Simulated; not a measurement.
Input of a run:

input.yaml

```yaml
crystal:
  lattice:
    - [3.9935904432, 0.0, 0.0]
    - [-1.9967952216, 3.4585507761, 0.0]
    - [0.0, 0.0, 6.58610919]
  atoms:
    - { symbol: As, position: [0.6666666667, 0.3333333333, 0.8740159] }
    - { symbol: As, position: [0.3333333333, 0.6666666667, 0.3740159] }
    - { symbol: Ga, position: [0.6666666667, 0.3333333333, 0.4999841] }
    - { symbol: Ga, position: [0.3333333333, 0.6666666667, 0.9999841] }
hamiltonian:
  xc: revpbe
  pseudopotentials: { kind: paw }
kpoints:
  mp_grid: { grid: [8, 8, 4] }
scf:
  occupations: { method: fermi_dirac, width: 0.05 }
output:
  forces: true
  stress: true
relax:
  f_tol: 0.01
  max_steps: 40
  cell: { stress_tol: 0.05 }
```

Potentials or basis: built-in PAW.

Command:

```sh
$ dft run input.yaml --threads 2 --pin off --max-ram 5632MiB --backend cpu --events-out ev --progress --plain --runs-dir out
```

(1) Estimate the relaxed cell.

(2) What does it give for the relaxed volume?

Results:

(1) a = 4.081 Å, b = 4.081 Å, c = 6.721 Å, α = 90.00°, β = 90.00°, γ = 120.00°.

(2) 24.23 Å³/atom.

Caveat: the PAW data sets come from PBE, with cores solved anew for the run's functional, which leaves a small shift of forces and pressure.

Cost: the revPBE cell relaxation behind this (4 atoms in its input) took 45 s on 2 threads of Intel Xeon at 2.5 GHz (Skylake/Cascade Lake), with a peak memory of 0.42 GiB. The host was shared with other jobs. The program was a development build.
